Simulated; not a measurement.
Lattice energy of solid BBr3

Theory: DFT PBE+D3(BJ), scalar-relativistic, plane waves, PAW.

Cutoff 420 eV; k points 6×6×4 on the computed 8-atom cell (Γ-centred); Gaussian smearing, width 0.02 eV; no spin polarisation.

The relaxed primitive cell holds 2 BBr3 (symmetry kept; residual pressure 0.01 GPa). Each molecule is also computed alone in a box with 9 Å or more between images, first as cut from the crystal, then relaxed.

```cif
data_structure
_symmetry_space_group_name_H-M 'P 1'
_symmetry_Int_Tables_number 1
_cell_length_a 6.4676
_cell_length_b 6.4676
_cell_length_c 6.8700
_cell_angle_alpha 90.000
_cell_angle_beta 90.000
_cell_angle_gamma 120.000
_cell_volume 248.87
loop_
_atom_site_label
_atom_site_type_symbol
_atom_site_fract_x
_atom_site_fract_y
_atom_site_fract_z
_atom_site_occupancy
B1 B 0.33333 0.66667 0.25000 1
B2 B 0.66667 0.33333 0.75000 1
Br1 Br 0.04784 0.36359 0.25000 1
Br2 Br 0.68425 0.04784 0.75000 1
Br3 Br 0.63641 0.68425 0.25000 1
Br4 Br 0.95216 0.63641 0.75000 1
Br5 Br 0.31575 0.95216 0.25000 1
Br6 Br 0.36359 0.31575 0.75000 1
```

Task: How strongly is the crystal bound?

Result: -0.511 eV (-49.3 kJ/mol) a molecule against the relaxed free molecules, without zero-point or thermal terms. Free molecules keep the site symmetry that they have in the crystal, and one conformer stands for all of a formula. The molecules are strained by 0.000 eV each in the crystal, which takes 124.4 Å³ a molecule. The gap on the mesh is 3.61 eV in the crystal and 4.06 eV between the free molecule's highest filled and lowest empty level.

Cost: 3 runs of about 0.78 core-minutes in all, on Arm Neoverse V2 (shared hosts).